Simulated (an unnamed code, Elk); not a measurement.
**NaF at several volumes, all electrons**

```
Na F
1.0
     0.00000    2.32330    2.32330
     2.32330    0.00000    2.32330
     2.32330    2.32330    0.00000
Na F
1 1
Direct
  0.00000 0.00000 0.00000
  0.50000 0.50000 0.50000
```

Atom numbers follow the list: Na1, F2.

Structure: COD 9007459, as refined from experiment and not relaxed.

All numbers below come from DFT, PBE, all-electron APW+lo, Dirac cores, scalar-relativistic bands (Elk 11.2.3 with local patches).

Sampling and basis: a Γ-centred 10×10×10 k mesh, Fermi–Dirac smearing of 0.0136 eV, R·Kmax = 8 on the mean sphere radius, lmax = 10, no spin polarisation; Elk's stock basis has no local orbital for empty d or f shells, so empty levels can lie too high; the unnamed code's LAPW agrees with Elk's plain run of this crystal within 0.15 eV in the gap (where the two part, Elk's levels and gaps are left out).

Sphere radii are held at Na 2.11, F 1.92 bohr in all runs.

```
               run  gap on the k mesh (eV)  sphere charge Na1 (e)  sphere charge F2 (e)
V/V(cell) = 0.9405                       ?                 10.056                 8.931
  V/V(cell) = 0.97                       ?                 10.045                 8.922
     V/V(cell) = 1                       ?                 10.035                 8.914
  V/V(cell) = 1.06                    5.98                 10.017                 8.901
```

(1) What belongs in the row "V/V(cell) = 0.97", column "gap on the k mesh (eV)"?

(2) Give the missing entry: row "V/V(cell) = 1", column "gap on the k mesh (eV)".

(3) Give the missing entry: row "V/V(cell) = 0.9405", column "gap on the k mesh (eV)".

Results:

(1) 6.44.

(2) 6.28.

(3) 6.62.

Wall time of the runs with 2 atoms in the input: unnamed code, 7.8 s. They ran on one thread (processor not recorded). The unnamed code was a development build.
